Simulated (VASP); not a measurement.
# BP (P6_3mc) in VASP: a series of runs

One crystal, BP, is run at these levels: PBE; tasks: single point.

All numbers are computed with VASP 6.6.1; they aren't measurements. Logs are shortened: lines on timing, memory, paths and dates and some standing lists are left out, and cuts for length are marked.

## (1) Starting point

The structure is hexagonal, space group P6_3mc (No. 186). The conventional cell has a = 3.188 Å, b = 3.188 Å, c = 5.290 Å, α = 90.00°, β = 90.00°, γ = 120.00°. P (site symmetry 3m) is surrounded by 4 B at 1.96 to 1.98 Å. B (site symmetry 3m) is surrounded by 4 P at 1.96 to 1.98 Å.

Measurements of this composition are mostly on another form, of space group No. 216.

## (2) Single point, PBE

Contents of INCAR:

```
SYSTEM = BP
  PREC = Accurate
  ENCUT = 800
  EDIFF = 1E-6
  ISMEAR = 0
  SIGMA = 0.05
  LREAL = .False.
  LASPH = .True.
  NELM = 100
  ALGO = Normal
  ISIF = 2
  LWAVE = .False.
  LCHARG = .False.
  GGA = PE
  NBANDS = 16
  ADDGRID = .False.
```

Contents of KPOINTS:

```
Automatic mesh
0
Gamma
  8 8 5
  0 0 0
```

Contents of POSCAR:

```
BP
1.0
    3.1883156361      0.0000000000      0.0000000000
   -1.5941578181      2.7611623362      0.0000000000
    0.0000000000      0.0000000000      5.2900735300
P B
2 2
Direct
    0.3333333333      0.6666666667      0.3745926600
    0.6666666667      0.3333333333      0.8745926600
    0.3333333333      0.6666666667      0.0004073400
    0.6666666667      0.3333333333      0.5004073400
```

Potentials or basis: VASP PAW PBE potentials, release 64 (P_h, B_h).

The run is started by

```sh
$ cat potpaw_PBE.64/P_h/POTCAR potpaw_PBE.64/B_h/POTCAR > POTCAR
$ mpirun -np 1 vasp_std > vasp.out
```

OUTCAR:

```text
SYSTEM = BP
   PREC = Accurate
   ENCUT = 800
   EDIFF = 1E-6
   ISMEAR = 0
   LREAL = .False.
   LASPH = .True.
   NELM = 100
   ISIF = 2
   GGA = PE

 Found     30 irreducible k-points:

 Following reciprocal coordinates:
            Coordinates               Weight
  0.000000  0.000000  0.000000      1.000000
  0.125000  0.000000  0.000000      6.000000
  0.250000  0.000000  0.000000      6.000000
  0.375000 -0.000000  0.000000      6.000000
  0.500000  0.000000  0.000000      3.000000
  0.125000  0.125000  0.000000      6.000000
   k-points           NKPTS =     30   k-points in BZ     NKDIM =     30   number of bands    NBANDS=     16
   number of dos      NEDOS =    301   number of ions     NIONS =      4
   total plane-waves  NPLWV =  45000
   dimension x,y,z NGX =    30 NGY =   30 NGZ =   50
   dimension x,y,z NGXF=    60 NGYF=   60 NGZF=  100
   ions per type =               2   2
   NGX,Y,Z   is equivalent  to a cutoff of  15.64, 15.64, 15.71 a.u.
   NGXF,Y,Z  is equivalent  to a cutoff of  31.29, 31.29, 31.43 a.u.
 SYSTEM =  BP
   PREC   = accura    normal or accurate (medium, high low for compatibility)
   ISTART =      0    job   : 0-new  1-cont  2-samecut
   ICHARG =      2    charge: 1-file 2-atom 10-const
   ISPIN  =      1    spin polarized calculation?
   LNONCOLLINEAR =      F non collinear calculations
   LSORBIT =      F    spin-orbit coupling
   LASPH  =      T    aspherical Exc in radial PAW
   ENCUT  =  800.0 eV  58.80 Ry    7.67 a.u.   7.35  7.35 12.20*2*pi/ulx,y,z
   NELM   =    100;   NELMIN=  2; NELMDL= -5     # of ELM steps
   EDIFF  = 0.1E-05   stopping-criterion for ELM
   LREAL  =      F    real-space projection
   EDIFFG = 0.1E-04   stopping-criterion for IOM
   NSW    =      0    number of steps for IOM
   IBRION =     -1    ionic relax: 0-MD 1-quasi-New 2-CG
   NFREE  =      0    steps in history (QN), initial steepest desc. (CG)
   ISIF   =      2    stress and relaxation
   ISYM   =      2    0-nonsym 1-usesym 2-fastsym
   POTIM  = 0.5000    time-step for ionic-motion
   TEBEG  =    0.0;   TEEND  =   0.0 temperature during run
   PSTRESS=    0.0 pullay stress
   NELECT =      16.0000    total number of electrons
   NUPDOWN=      -1.0000    fix difference up-down
   EMIN   =  10.00;   EMAX   =-10.00  energy-range for DOS
   EFERMI =   0.00;   METHOD = LEGACY
   ISMEAR =     0;   SIGMA  =   0.05  broadening in eV -4-tet -1-fermi 0-gaus
   EFERMI_NEDOS =   21; number of points for ismear=-14 and -15
   IALGO  =     38    algorithm
   IMIX   =      4    mixing-type and parameters
     AMIX     =   0.40;   BMIX     =  1.00
     AMIX_MAG =   1.60;   BMIX_MAG =  1.00
  volume/ion in A,a.u.               =      11.64        78.57
  Fermi-wavevector in a.u.,A,eV,Ry     =   1.146594  2.166749 17.887292  1.314679
  Thomas-Fermi vector in A             =   2.283278
   LORBIT       =      0    0 simple, 1 ext, 2 COOP (PROOUT), +10 PAW based schemes
   GGA     = PE    functional components
   LHFCALC =     F    Hartree Fock is set to
   AEXX    =    0.0000 exact exchange contribution
   IVDW    =     0    specifies the selected vdW correction
   LEPSILON=     F    determine dielectric tensor
   LRPA    =     F    only Hartree local field effects (RPA)
 non-spin polarized calculation
 Gauss-broadening in eV      SIGMA  =   0.05
  energy-cutoff  :      800.00
  volume of cell :       46.57
 maximum number of plane-waves:      2421
 NGX is ok and might be reduce to    30
   NGX = 15   NGY = 15   NGZ = 25

 number of electron      16.0000000 magnetization

 Free energy of the ion-electron system (eV)
  ---------------------------------------------------
  ext. energy  EPLUGINS =         0.00000000
  ---------------------------------------------------
  free energy    TOTEN  =       -25.81359610 eV

  energy without entropy =      -25.81359610  energy(sigma->0) =      -25.81359610

 E-fermi :   9.0732     XC(G=0): -11.0438

 val. band max:        8.7937965091   @ k =   0.0000   0.0000   0.0000
 cond. band min:       9.9798405746   @ k =   0.5000   0.0000   0.0000
 fundamental gap:      1.1860440655
 Fermi energy:         9.0732193068

 k-point     1 :       0.0000    0.0000    0.0000
  band No.  band energies     occupation
      1      -7.0147      2.00000
      2      -3.7763      2.00000
      3      -0.5816      2.00000
      4       6.6748      2.00000
      5       6.6748      2.00000
      6       8.3541      2.00000
[... 8 lines left out ...]
     15      16.5828      0.00000
     16      18.0645      0.00000

 k-point     2 :       0.1250    0.0000    0.0000
  band No.  band energies     occupation
      1      -6.7618      2.00000
      2      -3.5419      2.00000
      3      -0.3668      2.00000
      4       5.2080      2.00000
      5       6.1690      2.00000
      6       7.5637      2.00000
[... 8 lines left out ...]
     15      16.5892      0.00000
     16      17.4543      0.00000

 k-point     3 :       0.2500    0.0000    0.0000
  band No.  band energies     occupation
      1      -6.0168      2.00000
      2      -2.8774      2.00000
      3       0.1955      2.00000
      4       2.7940      2.00000
      5       5.2349      2.00000
      6       5.3000      2.00000
[... 8 lines left out ...]
     15      17.4115      0.00000
     16      18.3206      0.00000

 k-point     4 :       0.3750   -0.0000    0.0000
  band No.  band energies     occupation
      1      -4.8513      2.00000
      2      -2.1051      2.00000
      3       0.1377      2.00000
      4       1.7897      2.00000
      5       2.9428      2.00000
      6       4.6637      2.00000
[... 8 lines left out ...]
     15      18.1728      0.00000
     16      19.3044      0.00000

 k-point     5 :       0.5000    0.0000    0.0000
  band No.  band energies     occupation
      1      -3.8556      2.00000
      2      -2.3893      2.00000
      3       0.1643      2.00000
      4       1.5174      2.00000
      5       2.3674      2.00000
      6       4.4390      2.00000
[... 8 lines left out ...]
     15      18.2832      0.00000
     16      20.3104      0.00000

 k-point     6 :       0.1250    0.1250    0.0000
  band No.  band energies     occupation
      1      -6.2623      2.00000
      2      -3.0897      2.00000
      3       0.0304      2.00000
      4       3.6612      2.00000
      5       5.0028      2.00000
      6       6.1001      2.00000
[... 8 lines left out ...]
     15      16.0544      0.00000
     16      17.5127      0.00000

 [... further k-points ...]

------------------------ aborting loop because EDIFF is reached ----------------------------------------

  FORCE on cell =-STRESS in cart. coord.  units (eV):
  Direction    XX          YY          ZZ          XY          YZ          ZX
  --------------------------------------------------------------------------------------
  -------------------------------------------------------------------------------------
  Total        0.4342482      0.4342482      0.3445725     -0.0000000     -0.0000000     -0.0000000
  in kB       14.9394156     14.9394156     11.8543096     -0.0000000     -0.0000000     -0.0000000
  external PRESSURE =      13.9110469 kB  Pullay stress =       0.0000000 kB

 VOLUME and BASIS-vectors are now :
 -----------------------------------------------------------------------------
  energy-cutoff  :      800.00
  volume of cell :       46.57
      direct lattice vectors                 reciprocal lattice vectors
     3.188315636  0.000000000  0.000000000     0.313645233  0.181083160  0.000000000
    -1.594157818  2.761162336  0.000000000     0.000000000  0.362166319  0.000000000
     0.000000000  0.000000000  5.290073530     0.000000000  0.000000000  0.189033289

 POSITION                                       TOTAL-FORCE (eV/Angst)
 -----------------------------------------------------------------------------------
     -0.00000      1.84077      1.98162        -0.000000     -0.000000     -0.002110
      1.59416      0.92039      4.62666        -0.000000      0.000000     -0.002110
     -0.00000      1.84077      0.00215         0.000000      0.000000      0.002110
      1.59416      0.92039      2.64719        -0.000000      0.000000      0.002110
 -----------------------------------------------------------------------------------
    total drift:                               -0.000000     -0.000000     -0.000389

  FREE ENERGIE OF THE ION-ELECTRON SYSTEM (eV)
  ---------------------------------------------------
  free  energy   TOTEN  =       -25.8135960960 eV

  energy  without entropy=      -25.8135960960  energy(sigma->0) =      -25.81359610
```

stdout:

```text
POSCAR found type information on POSCAR P B
 POSCAR found :  2 types and       4 ions
 scaLAPACK will be used
 LDA part: xc-table for (Slater+PW92), standard interpolation
 POSCAR, INCAR and KPOINTS ok, starting setup
 FFT: planning ... GRIDC
 FFT: planning ... GRID_SOFT
 FFT: planning ... GRID
 WAVECAR not read
 entering main loop
```

Run time: 37 s. Hardware: 1 thread of Intel Xeon Platinum 8375C at 2.90GHz (Ice Lake), shared host; peak memory 0.2 GiB.

The run converged, but some of its settings lie outside the range that counts as converged, so its numbers aren't taken as properties of the crystal.

What came out:

```
Free energy            : -25.8136 eV
Band gap on the k mesh : 1.19 eV, indirect (least direct gap 2.75 eV)
```

Caveat: the cutoff is under 1.25 times the usual one of these potentials, so pressure, stress and relaxed cells hold a basis-set (Pulay) error; an odd mesh through Γ misses points on the zone boundary, where band edges often lie.

## (3) Single point, PBE

Changes to INCAR since step 2:

```diff
@@ -2,3 +2,3 @@
   PREC = Accurate
-  ENCUT = 800
+  ENCUT = 900
   EDIFF = 1E-6
```

KPOINTS is that of step 2.

POSCAR is that of step 2.

Potentials or basis: VASP PAW PBE potentials, release 64 (P_h, B_h).

The run is started by

```sh
$ cat potpaw_PBE.64/P_h/POTCAR potpaw_PBE.64/B_h/POTCAR > POTCAR
$ mpirun -np 1 vasp_std > vasp.out
```

OUTCAR:

```text
SYSTEM = BP
   PREC = Accurate
   ENCUT = 900
   EDIFF = 1E-6
   ISMEAR = 0
   LREAL = .False.
   LASPH = .True.
   NELM = 100
   ISIF = 2
   GGA = PE

 Found     30 irreducible k-points:

 Following reciprocal coordinates:
            Coordinates               Weight
  0.000000  0.000000  0.000000      1.000000
  0.125000  0.000000  0.000000      6.000000
  0.250000  0.000000  0.000000      6.000000
  0.375000 -0.000000  0.000000      6.000000
  0.500000  0.000000  0.000000      3.000000
[... 195 lines left out ...]
  Direction    XX          YY          ZZ          XY          YZ          ZX
  --------------------------------------------------------------------------------------
  -------------------------------------------------------------------------------------
  Total        0.4661384      0.4661384      0.3759289     -0.0000000      0.0000000      0.0000000
  in kB       16.0365349     16.0365349     12.9330624     -0.0000000      0.0000000      0.0000000
  external PRESSURE =      15.0020441 kB  Pullay stress =       0.0000000 kB

 VOLUME and BASIS-vectors are now :
 -----------------------------------------------------------------------------
  energy-cutoff  :      900.00
  volume of cell :       46.57
      direct lattice vectors                 reciprocal lattice vectors
     3.188315636  0.000000000  0.000000000     0.313645233  0.181083160  0.000000000
    -1.594157818  2.761162336  0.000000000     0.000000000  0.362166319  0.000000000
     0.000000000  0.000000000  5.290073530     0.000000000  0.000000000  0.189033289

 POSITION                                       TOTAL-FORCE (eV/Angst)
 -----------------------------------------------------------------------------------
     -0.00000      1.84077      1.98162         0.000000      0.000000     -0.001888
      1.59416      0.92039      4.62666        -0.000000      0.000000     -0.001888
     -0.00000      1.84077      0.00215        -0.000000     -0.000000      0.001888
      1.59416      0.92039      2.64719         0.000000     -0.000000      0.001888
 -----------------------------------------------------------------------------------
    total drift:                               -0.000000     -0.000000     -0.000339

  FREE ENERGIE OF THE ION-ELECTRON SYSTEM (eV)
  ---------------------------------------------------
  free  energy   TOTEN  =       -25.8152463274 eV

  energy  without entropy=      -25.8152463274  energy(sigma->0) =      -25.81524633
```

OSZICAR:

```text
N       E                     dE             d eps       ncg     rms          rms(c)
DAV:   1     0.395558795216E+02    0.39556E+02   -0.96732E+03   960   0.137E+03
DAV:   2    -0.239022459638E+02   -0.63458E+02   -0.57276E+02  1296   0.178E+02
DAV:   3    -0.271432769345E+02   -0.32410E+01   -0.32103E+01  1344   0.375E+01
DAV:   4    -0.271884408219E+02   -0.45164E-01   -0.45152E-01  1168   0.522E+00
DAV:   5    -0.271892865198E+02   -0.84570E-03   -0.84564E-03  1352   0.713E-01    0.641E+00
DAV:   6    -0.259949170440E+02    0.11944E+01   -0.11858E+00  1336   0.650E+00    0.298E+00
DAV:   7    -0.258280283758E+02    0.16689E+00   -0.48873E-01  1392   0.424E+00    0.107E+00
DAV:   8    -0.258148654460E+02    0.13163E-01   -0.58534E-02  1136   0.150E+00    0.214E-01
DAV:   9    -0.258150654231E+02   -0.19998E-03   -0.47104E-03  1376   0.490E-01    0.816E-02
DAV:  10    -0.258152168441E+02   -0.15142E-03   -0.50293E-04  1184   0.156E-01    0.244E-02
DAV:  11    -0.258152460339E+02   -0.29190E-04   -0.90468E-05  1320   0.623E-02    0.887E-03
DAV:  12    -0.258152463274E+02   -0.29348E-06   -0.70744E-06  1288   0.191E-02
   1 F= -.25815246E+02 E0= -.25815246E+02  d E =-.512859E-17
```

It took 47 s on 1 thread of Intel Xeon Platinum 8375C at 2.90GHz (Ice Lake), shared host; peak memory 0.23 GiB.

The run converged, but some of its settings lie outside the range that counts as converged, so its numbers aren't taken as properties of the crystal.

What came out:

```yaml
Free_energy: -25.8152 eV
Pressure: 1.5 GPa
Band_gap_on_the_k_mesh: 1.19 eV, indirect (least direct gap 2.75 eV)
```

Caveat: an odd mesh through Γ misses points on the zone boundary, where band edges often lie.
